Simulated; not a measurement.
# TaN: a single-point run

The task is a single-point run on TaN. The structure is shown as the input types it.

Computed with an electronic-structure code (DFT, r2SCAN, all-electron LAPW, scalar-relativistic, unless a step's input says otherwise).

### Step 1. Starting point

It takes space group P-6m2 (No. 187, hexagonal). The conventional cell has a = 2.940 Å, b = 2.940 Å, c = 2.890 Å, α = 90.00°, β = 90.00°, γ = 120.00°. Around Ta (site symmetry -6m2) lie 6 N at 2.23 Å. N (site symmetry -6m2) is surrounded by 6 Ta at 2.23 Å.

Structure file:

```xyz
2
Lattice="2.9399 0.0000 0.0000 -1.4700 2.5461 0.0000 0.0000 0.0000 2.8902" Properties=species:S:1:pos:R:3 pbc="T T T"
Ta    0.0000    0.0000    1.4451
N     1.4700    0.8487    0.0000
```

### Step 2. The run

The input, input.yaml:

```yaml
crystal:
  lattice:
    - [2.9399421781, 0.0, 0.0]
    - [-1.4699710891, 2.5460646119, 0.0]
    - [0.0, 0.0, 2.89017508]
  atoms:
    - { symbol: Ta, position: [0.0, 0.0, 0.5] }
    - { symbol: "N", position: [0.6666666667, 0.3333333333, 0.0] }
kpoints:
  mp_grid: { grid: [13, 13, 11] }
scf:
  occupations: { method: gaussian, width: 5.0 }
  max_iter: 75
hamiltonian:
  xc: r2scan
  pseudopotentials:
    kind: all_electron
    lapw: { basis_error: 0.001 }
    nuclear_model: point
output:
  forces: true
  stress: true
  eigenvalues: true
```

The run is started by

```sh
dft run input.yaml --threads 1 --pin off --max-ram 2048MiB --backend cpu --events-out ev --progress --plain --runs-dir out
```

**Question.** How will this run end, and is anything wrong with its input?

The run converged and reported no error. It gives a pressure of 45 GPa, which is large; a structure far from rest gives such values too, whatever the setting.

The suspect setting: scf.occupations.method is gaussian; scf.occupations.width is 5.0. A smearing of this width stands for electrons at many thousands of kelvin; it empties bonding states and fills antibonding ones.

Run again and compare: set scf.occupations.method to fermi_dirac and scf.occupations.width to 0.05.

Of two timed runs behind this (inputs of 2 atoms), the shorter needed 61 s of wall time and the longer 87 s, on one thread of Arm Neoverse V1. The hosts were shared, so the times are rough. The program was a development build.
